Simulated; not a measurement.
Co3Sn2S2:

```xyz
7
Lattice="2.6787 1.5465 4.3758 -2.6787 1.5465 4.3758 0.0000 -3.0931 4.3758" Properties=species:S:1:pos:R:3 pbc="T T T"
Sn    0.0000    0.0000    0.0000
Sn    0.0000    0.0000    6.5637
Co   -1.3393    0.7733    2.1879
Co    1.3393    0.7733    2.1879
Co    0.0000   -1.5465    2.1879
S     0.0000    0.0000    9.4123
S     0.0000    0.0000    3.7151
```

Base run:

```yaml
Program: an electronic-structure code
Functional: PBEsol
Potentials_or_basis: built-in PAW
Cutoff: "420 eV (not typed: the program's choice for these potentials)"
k_mesh: 5 × 5 × 5
Occupations: fermi-dirac, width 0.05 eV
Spin: collinear spin, ferromagnetic start
Starting_moments: "[0.0, 0.0, 0.5, 0.5, 0.5, 0.0, 0.0] μB"
Fixed_moment: 1.5 μB
```

Its results: pressure -4.8 GPa; site moments Sn -0.01, -0.00; Co +0.50; S +0.02 μB; largest force 0.657 eV/Å.

Q: The run is repeated on the same cell with these changes: fixed moment from 1.5 μB to 9 μB; moments at the start from [0.0, 0.0, 0.5, 0.5, 0.5, 0.0, 0.0] to [0.0, 0.0, 3.0, 3.0, 3.0, 0.0, 0.0]. What comes out?

A: Pressure 14.6 GPa; site moments Sn +0.26, +0.25; Co +2.09; S +0.34 μB; largest force 2.043 eV/Å.

Caveats: the total moment is fixed, so each spin has its own Fermi level; the PAW data sets come from PBE, with cores solved anew for the run's functional, which leaves a small shift of forces and pressure; the thresholds are loose for stress; forces of over 1 eV/Å show positions far from the minimum, so gaps and moduli don't describe the material at rest (some runs).

Of two timed runs behind this (PBEsol single point; inputs of 7 atoms), the shorter needed 5.7 s of wall time and the longer 6.1 s, on 4 threads of Arm Neoverse V1. Launch command: `dft run input.yaml --threads 4 --pin off --max-ram 11264MiB --backend cpu --events-out ev --progress --plain --runs-dir out`. The hosts were shared with other jobs. The program was a development build.
